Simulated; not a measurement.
# RuPbO3 (Pm-3m): a series of runs, part 2 of 2

Earlier steps stand in the parts before.

## 4. Band structure, RPBE

Contents of input.yaml:

```yaml
crystal:
  lattice:
    - [4.000143, 0.0, 0.0]
    - [0.0, 4.000143, 0.0]
    - [0.0, 0.0, 4.000143]
  atoms:
    - { symbol: Pb, position: [0.5, 0.5, 0.5] }
    - { symbol: Ru, position: [0.0, 0.0, 0.0] }
    - { symbol: O, position: [0.5, 0.0, 0.0] }
    - { symbol: O, position: [0.0, 0.5, 0.0] }
    - { symbol: O, position: [0.0, 0.0, 0.5] }
hamiltonian:
  xc: rpbe
  pseudopotentials: { kind: paw }
kpoints:
  mp_grid: { grid: [5, 5, 5] }
  band_path:
    path:
      - [[0.0, 0.0, 0.0], [0.0, 0.5, 0.0], [0.5, 0.5, 0.0], [0.0, 0.0, 0.0], [0.5, 0.5, 0.5], [0.0, 0.5, 0.0]]
      - [[0.5, 0.5, 0.0], [0.5, 0.5, 0.5]]
    npoints: 14
scf:
  occupations: { method: fermi_dirac, width: 0.05 }
  n_extra_bands: 12
output:
  forces: true
  stress: true
  eigenvalues: true
  fatbands: false
  write_density: true
  write_potential: true
  elf: true
  volumetric_format: npy
```

Potentials or basis: built-in PAW.

Run with:

```console
> dft run input.yaml --threads 2 --pin off --max-ram 5632MiB --backend cpu --events-out ev --progress --plain --runs-dir out
```

Log:

```text
Warning: RAYON_NUM_THREADS=2 ignored (pool sized by the plan → 2); use --threads N
scf.n_extra_bands = 12 over 24 filled bands (N_el = 48.0): the run solves 36 bands
Engine: dft, aarch64-unknown-linux-gnu
Pseudopotentials: kind: paw
Pseudopotential: Pb, paw, valence charge 14, recommended cutoff 420 eV (normal), Pb.paw
Pseudopotential: Ru, paw, valence charge 16, recommended cutoff 420 eV (normal), Ru.paw
Pseudopotential: O, paw, valence charge 6, recommended cutoff 420 eV (normal), O.paw
Functional definition: RPBE
  parameter kappa = 0.804
  parameter beta = 0.06672455060314922
  exchange = rpbe_x(kappa = kappa, mu = beta*pi^2/3)
  correlation = pbe_c(beta = beta)
Crystal: 5 atoms, lattice volume = 64.007 Å³
Basis set: ecut = 420 eV, 1237 PW (Γ), exchange–correlation on 54×54×54 points (8 copies of the dense FFT grid, shifted against one another)
Bands: 36, of which v1, the nominal top of the filled ones, is band 24 counted from 1 (23 counted from 0)
Symmetry: 48 space group operations
Space group: Pm-3m (ITA 221), of the structure as read, at distance tolerance 4.0e-5 Å
k-points: 10 of 125
Non-local potential: Pb, projectors of the file, l = 0: 2, l = 1: 2, l = 2: 2, l = 3: 2
Non-local potential: Ru, projectors of the file, l = 0: 3, l = 1: 2, l = 2: 2, l = 3: 1
Non-local potential: O, projectors of the file, l = 0: 2, l = 1: 2, l = 2: 1
PAW form: soft (Blöchl's): semilocal exchange-correlation on the pseudo side does not see the compensation charge
PAW frozen core: Pb, regenerated for the run's functional, and the local potential with it (the file was generated under x = pbe(κ = 0.804, μ = 0.2195149727645171), c = pbe(β = 0.06672455060314922))
PAW frozen core: Ru, regenerated for the run's functional, and the local potential with it (the file was generated under x = pbe(κ = 0.804, μ = 0.2195149727645171), c = pbe(β = 0.06672455060314922))
PAW frozen core: O, regenerated for the run's functional, and the local potential with it (the file was generated under x = pbe(κ = 0.804, μ = 0.2195149727645171), c = pbe(β = 0.06672455060314922))
PAW one-centre angular grid: Pb, 590 points (default); XC on 64 Gauss nodes
PAW one-centre angular grid: Ru, 590 points (default); XC on 64 Gauss nodes
PAW one-centre angular grid: O, 110 points (default); XC on 64 Gauss nodes
Initial density: superposition of atomic densities (neutral atoms: chi_scale 0, normalization atom), corrected by the library's trained network
Initial wavefunctions: pseudopotential atomic-orbital guess
Functional: x = rpbe, c = pbe(β = 0.06672455060314922)
SCF iter   1: F=—  HF=-19512.047010 eV  |F-HF|=—  |Δ(HF+E_count)|=         —  Δρ=8.29e-3  dr2=2.05e-2  ethr=1.77e-3  ⟨swp⟩=6.3  Hψ=1608  notcnv=0  defer=17
preconditioner: auto → Kerker (q_TF=auto, 2.601 Å⁻¹)  [metal: Δε(μ)=0.063 eV  Ē_g=17.364 eV  σ=0.050 eV  W_gap=0.30  n_scr=18 (ndim 8)  ℏωp=29.4 eV  f_vac=0.000  D(μ)=7.94/eV (n_scr^D=122)]
SCF iter   2: F=—  HF=-19512.045604 eV  |F-HF|=—  |Δ(HF+E_count)|=   1.41e-3  Δρ=4.52e-3  dr2=6.37e-3  ethr=4.28e-5  ⟨swp⟩=2.0  Hψ=554  notcnv=0  defer=47
SCF iter   3: F=—  HF=-19512.045058 eV  |F-HF|=—  |Δ(HF+E_count)|=   5.46e-4  Δρ=7.03e-4  dr2=3.95e-4  ethr=1.33e-5  ⟨swp⟩=2.5  Hψ=508  notcnv=0  defer=47
SCF iter   4: F=—  HF=-19512.045062 eV  |F-HF|=—  |Δ(HF+E_count)|=   4.90e-6  Δρ=2.25e-4  dr2=4.75e-5  ethr=8.22e-7  ⟨swp⟩=2.0  Hψ=410  notcnv=0  defer=47
SCF iter   5: F=—  HF=-19512.043633 eV  |F-HF|=—  |Δ(HF+E_count)|=   1.43e-3  Δρ=7.71e-5  dr2=7.91e-6  ethr=9.89e-8  ⟨swp⟩=2.5  Hψ=523  notcnv=0  defer=47
SCF iter   6: F=—  HF=-19512.043632 eV  |F-HF|=—  |Δ(HF+E_count)|=   8.44e-7  Δρ=1.91e-5  dr2=2.73e-7  ethr=1.65e-8  ⟨swp⟩=2.1  Hψ=428  notcnv=0  defer=47
SCF iter   7: F=-19512.043632 eV  HF=-19512.043632 eV  |F-HF|=7.43e-9  |Δ(HF+E_count)|=   6.59e-8  Δρ=4.90e-6  dr2=1.18e-8  ethr=2.08e-10  ⟨swp⟩=14.7  Hψ=2763  notcnv=0
SCF 1 converged in 7 iterations: F = -19512.043632 eV  dr2 = 1.18e-8
NSCF: frozen V_eff on 86 k-points
SCF converged after 7 iterations
Free energy (F): -19512.043632 eV
Harris-Foulkes:  -19512.043632 eV  (|F-HF|=7.43e-9)
Internal energy: -19511.980499 eV  (E = F + TS)
E sigma→0 (E₀):  -19512.012065 eV
Entropy (-TS):   -0.063132 eV (-12.626 meV/atom)
Fermi energy:    12.910437 eV
--- Per-component energies (eV) ---
  E_band       = -176.201196
  E_kinetic    = 1318.856598
  E_local      = -3595.148650  (includes V_loc(G=0)·N_el)
  E_nonlocal   = 834.962185
  E_hartree    = 1284.222952
  E_xc         = -631.955439
  E_vxc        = -650.885638  (∫ρ·V_xc dr)
  E_paw        = -14362.016266  (= ΣΔE_a)
  E_vpaw       = -652.440836  (= ΣTr[D̂ρ^β])
  E_aug_tail   = 0.007222  (compensation charges beyond the density's cutoff)
  E_ewald      = -4360.824277
  E_core_change = -0.084825  (= ΣΔE_core)
  E_smearing   = -0.063132  (= −TS)
  E_closure    = 0.000000  (closes the sum)
  Σ components = -19512.043632   (vs F -19512.043632, Δ=0.00e0)
--- Forces (eV/Å), atoms counted from 1 ---
  atom   1  Pb     0.00000000    -0.00000000     0.00000000
  atom   2  Ru    -0.00000000    -0.00000000     0.00000000
  atom   3  O      0.00000000    -0.00000000     0.00000000
  atom   4  O      0.00000000    -0.00000000     0.00000000
  atom   5  O      0.00000000     0.00000000    -0.00000000
  max |Σ_I F_I| component: 1.22e-28 eV/Å
--- Stress (GPa, compression-positive) ---
        1.780664       0.000000       0.000000
        0.000000       1.780664      -0.000000
        0.000000      -0.000000       1.780664
  P = ⅓ Tr σ = 1.7807 GPa (17.807 kbar)
--- Band table (eV; the first three rows and the last of 10) ---
  k-point 0: bands = ["-61.0767", "-31.0577", "-31.0577", "-31.0577", "-6.6800", "-5.7453", "-5.7453", "-4.1970", "-4.1970", "-4.1970", "-4.1275", "-4.1275", "5.5579", "7.5436", "7.5436", "7.5436", "9.9473", "9.9473", "9.9473", "10.1303", "10.1303", "10.1303", "10.5655", "10.5655", "10.5655", "12.9623", "12.9623", "18.7660", "18.7660", "18.7660", "21.5497", "21.5497", "22.0731", "27.5759", "27.5759", "27.5759"]
  k-point 1: bands = ["-61.0766", "-31.0633", "-31.0574", "-31.0574", "-6.5297", "-5.7022", "-5.6686", "-4.2092", "-4.2092", "-4.1959", "-4.1778", "-4.1150", "5.0073", "7.1537", "7.5956", "7.5956", "9.0797", "9.0797", "9.7998", "9.8709", "10.1262", "10.1262", "10.5664", "11.7485", "11.7485", "12.9631", "14.4455", "16.9407", "18.4092", "18.4092", "22.0806", "22.4220", "23.7867", "26.8645", "26.8645", "27.4766"]
  k-point 2: bands = ["-61.0766", "-31.0721", "-31.0570", "-31.0570", "-6.2855", "-5.6256", "-5.5209", "-4.2658", "-4.2287", "-4.2287", "-4.1940", "-4.0943", "4.4688", "5.7674", "7.6542", "7.6542", "8.4851", "8.4851", "9.7540", "10.2329", "10.2329", "10.5679", "10.9404", "12.8129", "12.8129", "12.9643", "14.5965", "15.9868", "17.8532", "17.8532", "23.1430", "23.9270", "25.8352", "26.0713", "26.0713", "27.2079"]
  k-point 9: bands = ["-61.0763", "-31.0705", "-31.0705", "-31.0705", "-5.6032", "-5.5122", "-5.5122", "-4.1777", "-4.1777", "-3.9893", "-3.9706", "-3.9706", "4.7579", "5.6949", "5.6949", "6.0295", "6.0295", "6.1344", "7.3736", "10.8313", "10.8313", "10.8893", "12.9611", "13.0488", "13.0488", "17.1873", "17.7497", "17.7497", "17.9195", "17.9195", "22.9814", "22.9814", "23.1875", "25.8769", "28.0320", "28.0320"]
```

Run time: 4 s. Hardware: 2 threads of Arm Neoverse V1, shared host; peak memory 0.37 GiB.

What came out:

```
Free energy            : -19512.0436 eV
Pressure               : 1.8 GPa
Band gap on the k mesh : none (metal or under the smearing width)
```

Levels at the corners of the path, in eV from the Fermi level:
| point | band 19 | band 20 | band 21 | band 22 | band 23 | band 24 | band 25 | band 26 | band 27 | band 28 |
| --- | --- | --- | --- | --- | --- | --- | --- | --- | --- | --- |
| Γ | -2.96 | -2.78 | -2.78 | -2.78 | -2.34 | -2.34 | -2.34 | 0.05 | 0.05 | 5.86 |
| X | -3.18 | -2.66 | -2.66 | -2.34 | -1.65 | 0.05 | 0.06 | 0.06 | 1.28 | 3.22 |
| M | -4.38 | -4.00 | -3.78 | -1.87 | 0.13 | 0.13 | 0.89 | 1.40 | 3.51 | 3.51 |
| Γ | -2.96 | -2.78 | -2.78 | -2.78 | -2.34 | -2.34 | -2.34 | 0.05 | 0.05 | 5.86 |
| R | -7.05 | -1.91 | -1.91 | -1.91 | 0.27 | 0.27 | 0.27 | 5.06 | 5.06 | 5.06 |
| X | -3.18 | -2.66 | -2.66 | -2.34 | -1.65 | 0.05 | 0.06 | 0.06 | 1.28 | 3.22 |
| M | -4.38 | -4.00 | -3.78 | -1.87 | 0.13 | 0.13 | 0.89 | 1.40 | 3.51 | 3.51 |
| R | -7.05 | -1.91 | -1.91 | -1.91 | 0.27 | 0.27 | 0.27 | 5.06 | 5.06 | 5.06 |

Caveat: the pressure holds a Pulay correction of +0.5 GPa for the finite cutoff; spin-orbit coupling is left out, which moves the levels of the heavy elements; the PAW data sets come from PBE, with cores solved anew for the run's functional, which leaves a small shift of forces and pressure.

## 5. Overview

| level | gap on the mesh (eV) | pressure (GPa) |
| --- | --- | --- |
| PBE | none | -2.5 |
| PBEsol | none | -9.5 |
| RPBE | none | 1.8 |

Alike in all rows: task band structure; potentials or basis built-in PAW; no spin polarisation; cell as given; k mesh 5 × 5 × 5; cutoff (eV) 420; smearing fermi-dirac 0.05 eV.

Every run on the cell as given and a fine mesh finds a metal. The pressure there spans -9.5 GPa (PBEsol) to 1.8 GPa (RPBE); a positive pressure means that this level wants a larger cell, a negative one a smaller.

Caveats: spin-orbit coupling is left out, which moves the levels of the heavy elements; the PAW data sets come from PBE, with cores solved anew for the run's functional, which leaves a small shift of forces and pressure (some runs).

Absolute energies hang on the potentials; compare differences alone.
